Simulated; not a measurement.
## Cu interstitial in SnO2

Theory: DFT PBE, scalar-relativistic, plane waves, PAW. Settings: 420 eV cutoff, 2×2×2 k-mesh, shifted by half a step, Gaussian smearing of 0.01 eV, collinear spin.

Host crystal, relaxed:

```yaml
crystal:
  lattice:
    - [4.82719, 0.00000, 0.00000]
    - [0.00000, 4.82719, 0.00000]
    - [0.00000, 0.00000, 3.23815]
  atoms:
    - { symbol: Sn, position: [0.50000, 0.50000, 0.50000] }
    - { symbol: Sn, position: [0.00000, 0.00000, 0.00000] }
    - { symbol: O, position: [0.19342, 0.80658, 0.50000] }
    - { symbol: O, position: [0.80658, 0.19342, 0.50000] }
    - { symbol: O, position: [0.30658, 0.30658, 0.00000] }
    - { symbol: O, position: [0.69342, 0.69342, 0.00000] }
```

Supercell of 48 atoms, rows in host cell vectors: 1 1 -2; -1 1 2; 1 -1 2. Atoms relax at the host's cell, keeping the symmetry that the supercell leaves at the site. The cell is small, so energies carry finite-size errors of tenths of an eV. The host's Kohn–Sham gap is 0.68 eV. Atoms are taken from and returned to the elements' standard states.

Defect: Cu interstitial set at (0.000, 0.500, 0.250) of the host cell. Before relaxation its nearest neighbours are 4 O at 1.93 Å.

```tsv
charge	E_f at the valence band top (eV)	moment (μB)	largest move (Å)	atoms near the site
0	2.61	0.34	0.15	4 O at 2.04 Å, 4 Sn at 2.69 Å
```

Fractional moments come from partly filled bands of the small cell.

Run times: 5 of the runs behind this took 5.1 s to 13 min of wall time each (median 6.6 s), on 1 to 4 threads of AMD EPYC 7R43 (Zen 3) or Intel Xeon 6975P-C (Granite Rapids), where recorded. For example: PBE single point (48 atoms), 5.1 s on 4 threads; PBE relaxation (49 atoms), 13 min on 4 threads. Each time covers all that its run computed. Some machines were shared, so the times are rough. The program was a development build.
